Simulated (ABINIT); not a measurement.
# AlSn (P-6m2) in ABINIT: a series of runs

One crystal, AlSn, is run at these levels: PBE, LDA; tasks: single point.

Program: ABINIT 10.8.3 (patched build). These are calculated values, not measurements. Logs are shortened: lines on timing, memory, paths and dates and some standing lists are left out, and cuts for length are marked. The log counts tension as positive stress, the text compression.

## (1) The crystal as given

Symmetry: P-6m2, No. 187, hexagonal system. Conventional cell: a = 4.198 Å, b = 4.198 Å, c = 3.307 Å, α = 90.00°, β = 90.00°, γ = 120.00°. Sn (site symmetry -6m2) has 6 Al at 2.93 Å and 2 Sn at 3.31 Å as nearest neighbours. Around Al (site symmetry -6m2) lie 6 Sn at 2.93 Å and 2 Al at 3.31 Å.

The cell comes from a database or a generator and needn't be the stable form of this composition.

## (2) Single point, PBE

run.abi

```
# Pseudopotentials
pp_dirpath "./"
pseudos "Sn.upf, Al.upf"

# Structure
acell 3*1.0
rprim
     7.9332698559     0.0000000000     0.0000000000
    -3.9666349279     6.8704132302     0.0000000000
     0.0000000000     0.0000000000     6.2490351660
ntypat 2
znucl 50 13
natom 2
typat 1 2
xcart
    -0.0000000002     2.4237774074     1.6534235000
     0.0000000000     0.0000000000     0.0000000000 Angstrom

# Plane-wave basis
ecut 35.0

# k points
kptopt 1
ngkpt 5 5 6
nshiftk 1
shiftk 0.0 0.0 0.0

# Exchange and correlation
ixc 11

# Bands and occupations
nband 13
occopt 3
tsmear 0.00183747

# SCF cycle
nstep 100
tolvrs 1.0e-10

# Output
iomode 3
prtwf 0
prtden 0
prteig 0
prtebands 0
```

Potentials or basis: PseudoDojo NC SR PBE v0.4.1 standard.

The run is started by

```bash
$ mpirun --bind-to none -np 4 abinit run.abi > log 2>&1
```

run.abo:

```text
.Version 10.8.3 of ABINIT
 Symmetries : space group P-6 m 2 (#187); Bravais hP (primitive hexag.)
================================================================================
 Values of the parameters that define the memory need of the present run
     intxc =       0    ionmov =       0      iscf =       7    lmnmax =       6
     lnmax =       6     mgfft =      45  mpssoang =       3    mqgrid =    3001
     natom =       2  nloc_mem =       1    nspden =       1   nspinor =       1
    nsppol =       1      nsym =      12    n1xccc =    2501    ntypat =       2
    occopt =       3   xclevel =       2
       mpw =        3389          nfft =       72900          nkpt =          20
================================================================================
================================================================================

--------------------------------------------------------------------------------
------------- Echo of variables that govern the present computation ------------
--------------------------------------------------------------------------------
 -outvars: echo values of preprocessed input variables --------
            acell      1.0000000000E+00  1.0000000000E+00  1.0000000000E+00 Bohr
              amu      1.18710000E+02  2.69815390E+01
             ecut      3.50000000E+01 Hartree
              ixc          11
         kptrlatt        5    0    0      0    5    0      0    0    6
          kptrlen      3.74942110E+01
            natom           2
            nband          13
            ngfft          45      45      36
             nkpt          20
            nstep         100
             nsym          12
           ntypat           2
           occopt           3
           prtden           0
        prtebands           0
           prteig           0
            prtwf           0
            rprim      7.9332698559E+00  0.0000000000E+00  0.0000000000E+00
                      -3.9666349279E+00  6.8704132302E+00  0.0000000000E+00
                       0.0000000000E+00  0.0000000000E+00  6.2490351660E+00
          spgroup         187
           tolvrs      1.00000000E-10
           tsmear      1.83747000E-03 Hartree
            typat      1  2
           xangst     -1.9999952848E-10  2.4237774074E+00  1.6534235000E+00
                      -2.1763917440E-10  1.7721139757E-09  1.1323789486E-09
            xcart     -3.7794433414E-10  4.5802754901E+00  3.1245175851E+00
                      -4.1127843389E-10  3.3488100779E-09  2.1398860837E-09
             xred      3.3333333353E-01  6.6666666715E-01  5.0000000034E-01
                       1.9187018641E-10  4.8742484123E-10  3.4243463620E-10
            znucl       50.00000   13.00000

================================================================================

 chkinp: Checking input parameters for consistency.
[... 90 lines left out ...]
...

 Integrated electronic density in atomic spheres:
 ------------------------------------------------
 Atom  Sphere_radius  Integrated_density
    1        2.00000         10.56730776
    2        2.00000          0.83799498
================================================================================

 ----iterations are completed or convergence reached----

 Mean square residual over all n,k,spin=   16.755E-08; max=  33.992E-06
 reduced coordinates (array xred) for    2 atoms
       0.333333333525      0.666666667154      0.500000000342
       0.000000000192      0.000000000487      0.000000000342
 rms dE/dt=  1.1257E-25; max dE/dt=  2.7573E-25; dE/dt below (all hartree)
    1       0.000000000000      0.000000000000      0.000000000000
    2       0.000000000000      0.000000000000      0.000000000000

 cartesian coordinates (angstrom) at end:
    1     -0.00000000020000     2.42377740740000     1.65342350000000
    2     -0.00000000021764     0.00000000177211     0.00000000113238

 cartesian forces (hartree/bohr) at end:
    1     -0.00000000000000    -0.00000000000000    -0.00000000000000
    2      0.00000000000000     0.00000000000000    -0.00000000000000
 frms,max,avg= 1.1585255E-26 1.7377883E-26   0.000E+00  0.000E+00  0.000E+00 h/b

 cartesian forces (eV/Angstrom) at end:
    1     -0.00000000000000    -0.00000000000000    -0.00000000000000
    2      0.00000000000000     0.00000000000000    -0.00000000000000
 frms,max,avg= 5.9573778E-25 8.9360667E-25   0.000E+00  0.000E+00  0.000E+00 e/A
 length scales=  1.000000000000  1.000000000000  1.000000000000 bohr
              =  0.529177210544  0.529177210544  0.529177210544 angstroms
 Fermi (or HOMO) energy (hartree) =   0.18884   Average Vxc (hartree)=  -0.35252
 Eigenvalues (hartree) for nkpt=  20  k points:
 kpt#   1, nband= 13, wtk=  0.00667, kpt=  0.0000  0.0000  0.0000 (reduced coord)
  -0.59927   -0.59456   -0.59456   -0.59443   -0.59443   -0.19606    0.18003    0.18003
   0.21379    0.28406    0.30302    0.30302    0.37918
      occupation numbers for kpt#   1
   2.00000    2.00000    2.00000    2.00000    2.00000    2.00000    1.98366    1.98366
   0.00000    0.00000    0.00000    0.00000    0.00000
 prteigrs : prtvol=0 or 1, do not print more k-points.

--- !EnergyTerms
iteration_state     : {dtset: 1, }
comment             : Components of total free energy in Hartree
kinetic             :  4.77275452665919E+01
hartree             :  2.19681838797858E+01
xc                  : -2.30857178058683E+01
Ewald energy        : -4.57657341157096E+01
psp_core            :  1.83336867961080E+00
local_psp           : -6.18564457659319E+01
non_local_psp       : -2.19288681203680E+01
internal            : -8.11076679818893E+01
'-kT*entropy'       : -3.26561174232901E-04
total_energy        : -8.11079945430635E+01
total_energy_eV     : -2.20706096714822E+03
band_energy         : -5.72974607626838E+00
...

 Cartesian components of stress tensor (hartree/bohr^3)
  sigma(1 1)= -6.08609073E-06  sigma(3 2)=  0.00000000E+00
  sigma(2 2)= -6.08609060E-06  sigma(3 1)=  0.00000000E+00
  sigma(3 3)=  1.62412512E-05  sigma(2 1)= -3.91277760E-14

-Cartesian components of stress tensor (GPa)         [Pressure= -3.9905E-02 GPa]
- sigma(1 1)= -1.79058971E-01  sigma(3 2)=  0.00000000E+00
- sigma(2 2)= -1.79058967E-01  sigma(3 1)=  0.00000000E+00
- sigma(3 3)=  4.77834107E-01  sigma(2 1)= -1.15117891E-09

== END DATASET(S) ==============================================================
================================================================================

 -outvars: echo values of variables after computation  --------
            acell      1.0000000000E+00  1.0000000000E+00  1.0000000000E+00 Bohr
           etotal     -8.1107994543E+01
            fcart     -1.7377883008E-26 -1.0033125433E-26 -0.0000000000E+00
                       1.7377883008E-26  1.0033125433E-26 -0.0000000000E+00
            rprim      7.9332698559E+00  0.0000000000E+00  0.0000000000E+00
                      -3.9666349279E+00  6.8704132302E+00  0.0000000000E+00
                       0.0000000000E+00  0.0000000000E+00  6.2490351660E+00
           strten     -6.0860907318E-06 -6.0860905961E-06  1.6241251175E-05
                       0.0000000000E+00  0.0000000000E+00 -3.9127775999E-14
           xangst     -1.9999952848E-10  2.4237774074E+00  1.6534235000E+00
                      -2.1763917440E-10  1.7721139757E-09  1.1323789486E-09
             xred      3.3333333353E-01  6.6666666715E-01  5.0000000034E-01
                       1.9187018641E-10  4.8742484123E-10  3.4243463620E-10
 Calculation completed.
```

Wall time 6 s (4 MPI ranks of Intel Xeon 6975P-C (Granite Rapids), shared host); peak memory 0.28 GiB.

Results:

```
Free energy                                           : -2207.0610 eV
Pressure                                              : 0.0 GPa
Band gap on the k mesh                                : none (metal or under the smearing width)
Valence electrons inside the program's atomic spheres : Sn 10.57; Al 0.84
```

## (3) Single point, LDA (cell strained at random)

run.abi

```
# Pseudopotentials
pp_dirpath "./"
pseudos "Sn.hgh, Al.hgh"

# Structure
acell 8.0450621696 7.9907774021 6.0994703395
rprim
     0.9999843654     0.0045867491    -0.0031985335
    -0.4993897064     0.8663738171     0.0025160000
    -0.0033231086     0.0010794062     0.9999938959
ntypat 2
znucl 50 13
natom 2
typat 1 2
xred
     0.3333333333     0.6666666667     0.5000000000
     0.0000000000     0.0000000000     0.0000000000
chkprim 0
chksymtnons 0
tolsym 1.0e-6

# Plane-wave basis
ecut 14.0

# k points
kptopt 1
ngkpt 5 5 6
nshiftk 1
shiftk 0.0 0.0 0.0

# Exchange and correlation
ixc 7

# Bands and occupations
nband 8
occopt 3
tsmear 0.00183747

# SCF cycle
nstep 100
tolvrs 1.0e-10

# Output
iomode 3
prtwf 0
prtden 0
prteig 0
prtebands 0
enunit 1
prtvol 2
```

Potentials or basis: HGH LDA.

The run is started by

```bash
$ abinit run.abi > log 2>&1
```

It took 16 s on 1 thread of Intel Xeon Platinum 8259CL at 2.50GHz (Skylake/Cascade Lake), shared host; peak memory 0.06 GiB.

Results (log left out):

| Property | Result |
| --- | --- |
| Free energy | -153.7836 eV |
| Pressure | -3.4 GPa |
| Largest force | 0.026 eV/Å |
| Band gap on the k mesh | none (metal or under the smearing width) |
| Valence electrons inside the program's atomic spheres | Sn 1.04; Al 0.83 |

Forces on the atoms (eV/Å):
```
Sn   0.024  0.009  0.001
Al  -0.024 -0.009 -0.001
```

Stress tensor (GPa, compression positive):
```
-2.45 -0.36 -0.03
-0.36 -2.15  0.01
-0.03  0.01 -5.50
```

Levels at points of the mesh, in eV from the Fermi level:
```
           k point  band 1  band 2  band 3  band 4  band 5  band 6
(0.00, 0.00, 0.00)  -10.78   -0.76   -0.71   -0.01    2.66    2.76
(0.00, 0.00, 0.50)   -7.57   -6.38    2.32    2.37    3.25    3.32
```

Caveat: HGH potentials are hard and often keep d shells in the core, so these values are rough.
